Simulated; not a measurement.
Runs of the program on BaO2. It takes space group I4/mmm (No. 139, tetragonal). Conventional cell: a = 3.802 Å, b = 3.802 Å, c = 6.779 Å, α = 90.00°, β = 90.00°, γ = 90.00°. Ba (site symmetry 4/mmm) is surrounded by 10 O at 2.65 to 2.79 Å. Around O (site symmetry 4mm) lie 1 O at 1.48 Å.

| task | level | spin | cell | k mesh | points for each segment of the path | gap on the mesh (eV) | pressure (GPa) | relaxed volume (Å³/atom) | largest force (eV/Å) |
| --- | --- | --- | --- | --- | --- | --- | --- | --- | --- |
| band structure | PBEsol | off | as given | 10 × 10 × 10 | 14 | 2.10 | -1.8 | - | 0.27 |
| relaxation of cell and atoms | RPBE | off | relaxed | 10 × 10 × 10 | - | (a) | 0.0 | 17.86 | 0.01 |
| band structure | PBEsol | SOC, no magnetisation | as given | 7 × 7 × 7 | 14 | (b) | -1.8 | - | 0.26 |
| band structure | LDA | SOC, no magnetisation | as given | 7 × 7 × 7 | 14 | 2.12 | -5.2 | - | 0.57 |
| relaxation of cell and atoms | LDA | off | relaxed | 10 × 10 × 10 | - | 1.93 | 0.0 | 15.43 | - |

Alike in all rows: potentials or basis built-in PAW; cutoff (eV) 420; smearing fermi-dirac 0.05 eV.

Question: Estimate the missing entries.

Answer: (a) 2.53; (b) 2.18.

Caveats: the PAW data sets come from PBE, with cores solved anew for the run's functional, which leaves a small shift of forces and pressure; spin-orbit coupling is left out, which moves the levels of the heavy elements (some runs); the plane-wave basis is chosen anew once the cell has moved, so the energies of steps on either side of that aren't comparable (some runs); the k mesh misses the band edges, so the gap on the mesh is wider than the one along the path (some runs).

A k mesh can miss the band edges, and rows without SOC leave out spin-orbit coupling on Ba.

Wall-clock times with 3 atoms in the input: PBEsol band structure, 6.5 s; LDA cell relaxation, 26 s; RPBE cell relaxation, 34 s; PBEsol band structure with spin-orbit coupling, 35 s; LDA band structure with spin-orbit coupling, 37 s. They ran on one thread of Intel Xeon at 2.3 GHz. Launch command: `dft run input.yaml --threads 1 --pin off --max-ram 3584MiB --backend cpu --events-out ev --progress --plain --runs-dir out`. Each time covers all that its run computed. The hosts were shared, and the program was a development build.
